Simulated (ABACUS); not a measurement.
**YN in ABACUS: the effect of functional**

The system is YN.

```xyz
2
Lattice="-2.5939 0.0000 2.5939 0.0000 2.5939 2.5939 -2.5939 2.5939 0.0000" Properties=species:S:1:pos:R:3 pbc="T T T"
Y     0.0000    0.0000    0.0000
N    -3.8909    3.8909    3.8909
```

The cell comes from a database or a generator and needn't be the stable form of this composition.

The cell isn't the ideal one: volume scaled by 0.94.

Alike in all runs:

* Program: ABACUS 3.10.1
* Task: equation of state
* Potentials or basis: SG15 ONCV 1.2 PBE
* Cutoff: 1143 eV
* Density cutoff: 4572 eV
* Basis: plane waves
* k mesh: 6 × 6 × 6
* Occupations: fermi-dirac, width 0.05 eV
* Spin: no spin polarisation

```csv
functional,gap on the mesh (eV),pressure (GPa)
LDA,2.01,1.4
PBEsol,?,?
r2SCAN,2.56,5.9
SCAN,2.51,5.8
```

Problem. What does the run with functional PBEsol give?

Solution. gap on the mesh 2.07 eV; pressure 3.3 GPa.

Caveats: the potentials were made for another functional, which shifts forces and pressure.

A k mesh can miss the band edges.

Runs at the PBE level aren't shown here.

Wall time of the runs with 2 atoms in the input: LDA equation of state, 2.9 s; PBEsol equation of state, 3.4 s; r2SCAN equation of state, 11 s; SCAN equation of state, 12 s. They ran on 4 MPI ranks of Intel Xeon Platinum 8488C (Sapphire Rapids). This isn't a like-for-like benchmark. The hosts were shared with other jobs, which can slow a run.
